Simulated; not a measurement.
# MnCuO2 (Crednerite) (C2/m): band structure with PBEsol

Aim: the band structure of MnCuO2 (Crednerite) with PBEsol.

The COD entry that gives the cell may itself be a prediction, so a difference from it is no test against experiment.

Program: an electronic-structure code. These are calculated values, not measurements. Logs are shortened: lines on timing, memory, paths and dates and some standing lists are left out, and cuts for length are marked.

## 1. The crystal as given

It takes space group C2/m (No. 12, monoclinic). Conventional cell: a = 5.530 Å, b = 2.884 Å, c = 5.898 Å, α = 90.00°, β = 104.60°, γ = 90.00°. Cu (site symmetry 2/m) is surrounded by 2 O at 2.04 Å. Mn (site symmetry 2/m) is surrounded by 4 O at 1.79 Å. O (site symmetry m) has 2 Mn at 1.79 Å and 1 Cu at 2.04 Å as nearest neighbours.

## 2. Band structure, PBEsol, collinear spin, ferromagnetic start

Input file input.yaml:

```yaml
crystal:
  lattice:
    - [2.765, -1.442, 0.0]
    - [2.765, 1.442, 0.0]
    - [-1.4867050749, 0.0, 5.7075486875]
  atoms:
    - { symbol: Cu, position: [0.5, 0.5, 0.5], spin: 0.6 }
    - { symbol: Mn, position: [0.0, 0.0, 0.0], spin: 4.0 }
    - { symbol: O, position: [0.584, 0.584, 0.857] }
    - { symbol: O, position: [0.416, 0.416, 0.143] }
hamiltonian:
  xc: pbesol
  pseudopotentials: { kind: paw }
magnetization:
  spin_polarized: true
kpoints:
  mp_grid: { grid: [10, 10, 5] }
  band_path:
    path:
      - [[0.0, 0.0, 0.0], [-0.5, -0.5, 0.0], [-0.5291693427, -0.5291693427, 0.2468403879], [-0.5, -0.5, 0.5], [-0.6945515256, -0.3054484744, 0.5]]
      - [[-0.3054484744, 0.3054484744, 0.5], [0.0, 0.0, 0.5], [-0.4708306573, -0.4708306573, 0.7531596121]]
      - [[-0.5, -0.5, 0.0], [-0.6773909851, -0.3226090149, 0.0]]
      - [[-0.3226090149, 0.3226090149, 0.0], [0.0, 0.0, 0.0], [-0.5, 0.0, 0.0]]
      - [[-0.5, 0.0, 0.5], [0.0, 0.0, 0.0]]
    npoints: 14
scf:
  occupations: { method: fermi_dirac, width: 0.05 }
  n_extra_bands: 10
output:
  forces: true
  stress: true
  eigenvalues: true
  fatbands: true
  write_density: true
  write_potential: true
  elf: true
  volumetric_format: npy
```

Potentials or basis: built-in PAW.

The run is started by

```
$ dft run input.yaml --threads 2 --pin off --max-ram 5632MiB --backend cpu --events-out ev --progress --plain --runs-dir out
```

Log:

```text
Warning: RAYON_NUM_THREADS=2 ignored (pool sized by the plan → 2); use --threads N
scf.n_extra_bands = 10 over 23 filled bands (N_el = 46.0): the run solves 33 bands
Engine: dft, aarch64-unknown-linux-gnu
Pseudopotentials: kind: paw
Pseudopotential: Cu, paw, valence charge 19, recommended cutoff 420 eV (normal), Cu.paw
Pseudopotential: Mn, paw, valence charge 15, recommended cutoff 420 eV (normal), Mn.paw
Pseudopotential: O, paw, valence charge 6, recommended cutoff 420 eV (normal), O.paw
Functional definition: PBEsol
  exchange = pbesol_x
  correlation = pbesol_c
Crystal: 4 atoms, lattice volume = 45.513 Å³
Basis set: ecut = 420 eV, 883 PW (Γ), exchange–correlation on 48×48×80 points (8 copies of the dense FFT grid, shifted against one another)
Bands: 33, of which v1, the nominal top of the filled ones, is band 23 counted from 1 (22 counted from 0)
Symmetry: 4 space group operations
Space group: C2/m (ITA 12), of the structure as read, at distance tolerance 3.6e-5 Å
Magnetic group: BNS 12.58 (UNI 65), of the structure as read, at distance tolerance 3.6e-5 Å
k-points: 141 of 500
Non-local potential: Cu, projectors of the file, l = 0: 3, l = 1: 2, l = 2: 3, l = 3: 1
Non-local potential: Mn, projectors of the file, l = 0: 3, l = 1: 2, l = 2: 3, l = 3: 1
Non-local potential: O, projectors of the file, l = 0: 2, l = 1: 2, l = 2: 1
PAW form: soft (Blöchl's): semilocal exchange-correlation on the pseudo side does not see the compensation charge
PAW frozen core: Cu, regenerated for the run's functional, and the local potential with it (the file was generated under x = pbe(κ = 0.804, μ = 0.2195149727645171), c = pbe(β = 0.06672455060314922))
PAW frozen core: Mn, regenerated for the run's functional, and the local potential with it (the file was generated under x = pbe(κ = 0.804, μ = 0.2195149727645171), c = pbe(β = 0.06672455060314922))
PAW frozen core: O, regenerated for the run's functional, and the local potential with it (the file was generated under x = pbe(κ = 0.804, μ = 0.2195149727645171), c = pbe(β = 0.06672455060314922))
PAW one-centre angular grid: Cu, 590 points (default); XC on 64 Gauss nodes
PAW one-centre angular grid: Mn, 590 points (default); XC on 64 Gauss nodes
PAW one-centre angular grid: O, 110 points (default); XC on 64 Gauss nodes
Initial density: superposition of atomic densities (chi_scale 0.1, normalization cell, long waves kept (reshape's long-wave potential 0.39 eV rms))
Starting moments: Σ|m| = 4.6 μB on 2 of 4 sites
Initial wavefunctions: pseudopotential atomic-orbital guess
Functional: x = pbesol(κ = 0.804, μ = 0.12345679012345678), c = pbesol(β = 0.046)
SCF iter   1: F=—  HF=-11576.823166 eV  |F-HF|=—  |Δ(HF+E_count)|=         —  Δρ=4.71e-2 (↑4.71e-2 ↓4.02e-2)  dr2=1.45e0  dr2_m=2.80e-1  M=3.738 μB ∫|m|=3.868 μB  β_m=0.30  ethr=3.10e-3  ⟨swp⟩=5.5  Hψ=33504  notcnv=0  defer=128
Mixer restart at iter 1: flushing history
preconditioner: auto → Kerker (q_TF=auto, 2.733 Å⁻¹)  [metal: Δε(μ)=0.010 eV  Ē_g=13.041 eV  σ=0.050 eV  W_gap=0.05  n_scr=16 (ndim 8)  ℏωp=30.1 eV  f_vac=0.001  D(μ)=1.42/eV (n_scr^D=8)]
spin=Collinear: Kerker preconditioning applied to the charge; magnetization (m = ρ↑ − ρ↓) channel mixes plain (no charge-response kernel on spin).
SCF iter   2: F=—  HF=-11576.951870 eV  |F-HF|=—  |Δ(HF+E_count)|=   1.29e-1  Δρ=3.35e-2 (↑3.35e-2 ↓2.73e-2)  dr2=5.95e-1  dr2_m=1.47e-1  M=3.784 μB ∫|m|=3.886 μB  β_m=0.54  ethr=3.10e-3  ⟨swp⟩=2.0  Hψ=13361  notcnv=0  defer=882
SCF iter   3: F=—  HF=-11577.508427 eV  |F-HF|=—  |Δ(HF+E_count)|=   5.57e-1  Δρ=1.83e-2 (↑1.79e-2 ↓1.83e-2)  dr2=3.70e-1  dr2_m=2.44e-2  M=3.733 μB ∫|m|=3.792 μB  β_m=0.47  ethr=1.29e-3  ⟨swp⟩=3.1  Hψ=17744  notcnv=0  defer=882
SCF iter   4: F=—  HF=-11577.475337 eV  |F-HF|=—  |Δ(HF+E_count)|=   3.31e-2  Δρ=1.14e-2 (↑7.50e-3 ↓1.14e-2)  dr2=1.20e-1  dr2_m=6.85e-3  M=3.791 μB ∫|m|=3.819 μB  β_m=0.58  ethr=8.05e-4  ⟨swp⟩=2.0  Hψ=15435  notcnv=0  defer=904
SCF iter   5: F=—  HF=-11577.466285 eV  |F-HF|=—  |Δ(HF+E_count)|=   9.05e-3  Δρ=4.87e-3 (↑4.87e-3 ↓2.80e-3)  dr2=1.25e-2  dr2_m=1.86e-3  M=3.768 μB ∫|m|=3.791 μB  β_m=0.64  ethr=2.61e-4  ⟨swp⟩=2.0  Hψ=12332  notcnv=0  defer=904
SCF iter   6: F=—  HF=-11577.469223 eV  |F-HF|=—  |Δ(HF+E_count)|=   2.94e-3  Δρ=2.51e-3 (↑2.51e-3 ↓2.45e-3)  dr2=8.37e-3  dr2_m=2.68e-5  M=3.762 μB ∫|m|=3.784 μB  β_m=0.82  ethr=2.71e-5  ⟨swp⟩=2.0  Hψ=16854  notcnv=0  defer=910
SCF iter   7: F=—  HF=-11577.470405 eV  |F-HF|=—  |Δ(HF+E_count)|=   1.18e-3  Δρ=1.42e-3 (↑1.42e-3 ↓8.64e-4)  dr2=2.71e-3  dr2_m=6.27e-5  M=3.763 μB ∫|m|=3.785 μB  β_m=0.84  ethr=1.82e-5  ⟨swp⟩=1.1  Hψ=10025  notcnv=0  defer=910
SCF iter   8: F=—  HF=-11577.470370 eV  |F-HF|=—  |Δ(HF+E_count)|=   3.52e-5  Δρ=3.99e-4 (↑3.99e-4 ↓2.12e-4)  dr2=2.16e-4  dr2_m=1.58e-5  M=3.771 μB ∫|m|=3.793 μB  β_m=0.92  ethr=5.89e-6  ⟨swp⟩=2.0  Hψ=11418  notcnv=0  defer=908
SCF iter   9: F=—  HF=-11577.470368 eV  |F-HF|=—  |Δ(HF+E_count)|=   2.53e-6  Δρ=1.40e-4 (↑1.13e-4 ↓1.40e-4)  dr2=5.58e-5  dr2_m=1.66e-6  M=3.771 μB ∫|m|=3.793 μB  β_m=0.88  ethr=4.70e-7  ⟨swp⟩=2.1  Hψ=13265  notcnv=0  defer=908
SCF iter  10: F=—  HF=-11577.470527 eV  |F-HF|=—  |Δ(HF+E_count)|=   1.60e-4  Δρ=1.00e-4 (↑6.25e-5 ↓1.00e-4)  dr2=9.55e-6  dr2_m=1.77e-7  M=3.772 μB ∫|m|=3.794 μB  β_m=0.94  ethr=1.21e-7  ⟨swp⟩=1.3  Hψ=10377  notcnv=0  defer=908
SCF iter  11: F=—  HF=-11577.470527 eV  |F-HF|=—  |Δ(HF+E_count)|=   3.34e-7  Δρ=2.93e-5 (↑2.93e-5 ↓1.17e-5)  dr2=7.75e-7  dr2_m=9.89e-8  M=3.772 μB ∫|m|=3.794 μB  β_m=0.93  ethr=2.08e-8  ⟨swp⟩=1.9  Hψ=11752  notcnv=0  defer=908
SCF iter  12: F=—  HF=-11577.470527 eV  |F-HF|=—  |Δ(HF+E_count)|=   9.48e-8  Δρ=8.18e-6 (↑8.18e-6 ↓7.52e-6)  dr2=9.70e-8  dr2_m=9.03e-10  M=3.772 μB ∫|m|=3.794 μB  β_m=0.97  ethr=1.69e-9  ⟨swp⟩=1.7  Hψ=11272  notcnv=0  defer=908
SCF iter  13: F=-11577.470527 eV  HF=-11577.470527 eV  |F-HF|=3.40e-8  |Δ(HF+E_count)|=   2.75e-9  Δρ=5.08e-6 (↑4.06e-6 ↓5.08e-6)  dr2=3.31e-8  dr2_m=5.89e-10  M=3.772 μB ∫|m|=3.794 μB  ethr=2.11e-10  ⟨swp⟩=10.4  Hψ=59372  notcnv=0
SCF 1 converged in 13 iterations: F = -11577.470527 eV  dr2 = 3.31e-8
NSCF: frozen V_eff on 145 k-points
SCF converged after 13 iterations
Magnetization: 3.7722 μB (24.8861 up, 21.1139 down)
Absolute magnetization: 3.7983 μB (∫|ρ↑−ρ↓|, with the PAW one-centre terms)
Spin contamination: 0.0556 ħ² per cell (⟨S²⟩ above its minimum at these occupations)
Per-site moments (μB) at R_I (Å): [(0.02833892765160749, 0.8409518238388447), (2.8220303029712284, 0.7383638023643749), (0.08198572469132118, 0.7383638023643749), (0.08198572469132095, 0.7383638023643749)]
Free energy (F): -11577.470527 eV
Harris-Foulkes:  -11577.470527 eV  (|F-HF|=3.40e-8)
Internal energy: -11577.459941 eV  (E = F + TS)
E sigma→0 (E₀):  -11577.465234 eV
Entropy (-TS):   -0.010585 eV (-2.646 meV/atom)
Fermi energy:    11.651455 eV
--- Per-component energies (eV) ---
  E_band       = -748.828687
  E_kinetic    = 953.146875
  E_local      = -7696.265724  (includes V_loc(G=0)·N_el)
  E_nonlocal   = 742.255254
  E_hartree    = 3261.711149
  E_xc         = -344.921261
  E_vxc        = -443.969191  (∫ρ·V_xc dr)
  E_paw        = -3207.299197  (= ΣΔE_a)
  E_vpaw       = -827.417498  (= ΣTr[D̂ρ^β])
  E_aug_tail   = 0.005201  (compensation charges beyond the density's cutoff)
  E_ewald      = -5286.538666
  E_core_change = 0.446428  (= ΣΔE_core)
  E_smearing   = -0.010585  (= −TS)
  E_closure    = -0.000000  (closes the sum)
  Σ components = -11577.470527   (vs F -11577.470527, Δ=0.00e0)
--- Forces (eV/Å), atoms counted from 1 ---
  atom   1  Cu    -0.00000000     0.00000000    -0.00000000
  atom   2  Mn     0.00000000     0.00000000     0.00000000
  atom   3  O      2.69346298    -0.00000000    -5.32291807
  atom   4  O     -2.69346298     0.00000000     5.32291807
  max |Σ_I F_I| component: 8.88e-16 eV/Å
--- Stress (GPa, compression-positive) ---
       13.318211      -0.000000     -14.585309
       -0.000000      24.109225      -0.000000
      -14.585307      -0.000000       4.494788
  P = ⅓ Tr σ = 13.9741 GPa (139.741 kbar)
--- Band table (eV; the first three rows and the last of 282) ---
  k-point 0 ↑: bands = ["-100.6144", "-70.3004", "-58.2555", "-58.1272", "-58.0821", "-39.2596", "-39.2380", "-38.9768", "-9.9807", "-7.2890", "2.5148", "3.4849", "4.1316", "6.9577", "7.2260", "7.6832", "8.4465", "8.4739", "8.5136", "8.8088", "9.0825", "9.1532", "9.2238", "9.6558", "11.9398", "12.3057", "14.6545", "16.9652", "19.6615", "21.9445", "25.5855", "26.0309", "28.1951"]
  k-point 1 ↑: bands = ["-100.6145", "-70.3004", "-58.2555", "-58.1272", "-58.0821", "-39.2596", "-39.2381", "-38.9768", "-9.9660", "-7.3219", "2.6904", "3.4923", "4.1670", "6.3568", "7.4168", "7.6028", "8.2538", "8.4536", "8.5201", "8.8015", "9.0792", "9.3183", "9.3515", "9.9674", "12.0316", "12.3121", "14.6205", "16.6394", "19.4114", "22.5300", "25.5859", "25.8367", "28.3049"]
  k-point 2 ↑: bands = ["-100.6145", "-70.3004", "-58.2555", "-58.1272", "-58.0821", "-39.2596", "-39.2381", "-38.9768", "-9.9415", "-7.3754", "3.0264", "3.5044", "4.2855", "5.5660", "7.4888", "7.5172", "8.0296", "8.4626", "8.5568", "8.7648", "9.0737", "9.4588", "9.5966", "10.2570", "12.0727", "12.5998", "14.5645", "15.9707", "19.2628", "23.2893", "25.4264", "25.7551", "28.4672"]
  k-point 140 ↓: bands = ["-100.5899", "-66.5724", "-58.2242", "-58.1100", "-58.0643", "-35.8767", "-35.7787", "-34.9842", "-8.7343", "-7.4879", "3.3619", "4.3877", "4.8081", "6.6554", "6.8309", "7.1570", "8.1971", "9.1782", "9.3812", "9.4953", "10.1915", "12.3544", "12.5623", "12.9854", "13.1412", "14.2361", "15.3827", "16.1897", "20.9119", "21.3358", "23.6146", "24.5173", "25.6145"]
```

It took 24 s on 2 threads of Arm Neoverse V2, shared host; peak memory 0.58 GiB.

Results:

```yaml
Free_energy: -11577.4705 eV
Pressure: 14.0 GPa
Largest_force: 5.966 eV/Å
Band_gap_on_the_k_mesh: none (metal or under the smearing width)
Net_moment: 3.77 μB per cell
Absolute_moment: 3.80 μB per cell
Site_moments: Cu +0.03; Mn +2.82; O +0.08 μB
```

Forces on the atoms (eV/Å):
```
Cu   0.000  0.000  0.000
Mn   0.000  0.000  0.000
O    2.693  0.000 -5.323
O   -2.693  0.000  5.323
```

Stress tensor (GPa, compression positive):
```
 13.32   0.00 -14.59
  0.00  24.11   0.00
-14.59   0.00   4.49
```

Levels at the corners of the path, in eV from the Fermi level:
Spin up:
| point | band 23 | band 24 | band 25 | band 26 | band 27 | band 28 |
| --- | --- | --- | --- | --- | --- | --- |
| Γ | -2.43 | -2.00 | 0.29 | 0.65 | 3.00 | 5.31 |
| Y | -1.88 | -1.62 | -0.42 | 1.11 | 2.95 | 3.61 |
| F | -1.92 | -1.57 | -0.50 | 1.12 | 2.89 | 3.77 |
| L | -1.98 | -1.48 | -0.41 | 1.31 | 2.82 | 3.57 |
| I | -1.99 | -0.99 | -0.52 | 1.32 | 3.15 | 4.30 |
| I1 | -1.99 | -0.99 | -0.52 | 1.32 | 3.15 | 4.30 |
| Z | -2.02 | -1.36 | 0.41 | 1.04 | 2.90 | 4.18 |
| F1 | -1.92 | -1.57 | -0.50 | 1.12 | 2.89 | 3.77 |
| Y | -1.88 | -1.62 | -0.42 | 1.11 | 2.95 | 3.61 |
| X1 | -1.55 | -1.52 | -0.56 | 1.47 | 3.60 | 3.91 |
| X | -1.55 | -1.52 | -0.56 | 1.47 | 3.60 | 3.91 |
| Γ | -2.43 | -2.00 | 0.29 | 0.65 | 3.00 | 5.31 |
| N | -2.03 | -1.55 | 0.03 | 1.44 | 1.81 | 3.96 |
| M | -2.14 | -1.39 | 0.11 | 1.49 | 1.61 | 4.82 |
| Γ | -2.43 | -2.00 | 0.29 | 0.65 | 3.00 | 5.31 |
Spin down:
```tsv
point	band 19	band 20	band 21	band 22	band 23	band 24
Γ	-2.55	-2.40	-2.38	-0.44	0.30	0.67
Y	-2.41	-2.16	-1.79	0.92	1.01	1.24
F	-2.33	-2.16	-1.61	0.58	0.91	1.31
L	-2.26	-2.16	-1.42	0.69	0.91	1.33
I	-2.55	-2.43	-1.57	0.30	0.80	1.67
I1	-2.55	-2.43	-1.57	0.30	0.80	1.67
Z	-2.55	-2.12	-1.92	0.29	0.38	1.17
F1	-2.33	-2.16	-1.61	0.58	0.91	1.31
Y	-2.41	-2.16	-1.79	0.92	1.01	1.24
X1	-2.44	-2.41	-1.65	0.28	0.91	1.57
X	-2.44	-2.41	-1.65	0.28	0.91	1.57
Γ	-2.55	-2.40	-2.38	-0.44	0.30	0.67
N	-2.28	-2.14	-1.49	-0.19	0.62	1.19
M	-2.41	-2.14	-1.61	0.40	0.64	1.24
Γ	-2.55	-2.40	-2.38	-0.44	0.30	0.67
```

Caveat: the pressure holds a Pulay correction of +0.6 GPa for the finite cutoff; the cell's inner coordinates are idealised or old, which leaves forces on the atoms; semilocal functionals often make such compounds metallic where correlation or magnetic order opens a gap, which also shifts bond lengths; only a ferromagnetic start was run, and an antiferromagnetic order may lie lower in energy; the PAW data sets come from PBE, with cores solved anew for the run's functional, which leaves a small shift of forces and pressure.

## 3. The reference run

An earlier run on the cell as given: functional PBEsol; potentials or basis built-in PAW; cutoff 420 eV (not typed: the program's choice for these potentials); k mesh 10 × 10 × 5; occupations fermi-dirac, width 0.05 eV; collinear spin, ferromagnetic start; starting moments [0.6, 4.0, 0.0, 0.0] μB.

* Pressure: 14.0 GPa
* Largest force: 5.966 eV/Å
* Band gap on the k mesh: none (metal or under the smearing width)
* Net moment: 3.77 μB per cell
* Absolute moment: 3.80 μB per cell
* Site moments: Cu +0.03; Mn +2.82; O +0.08 μB
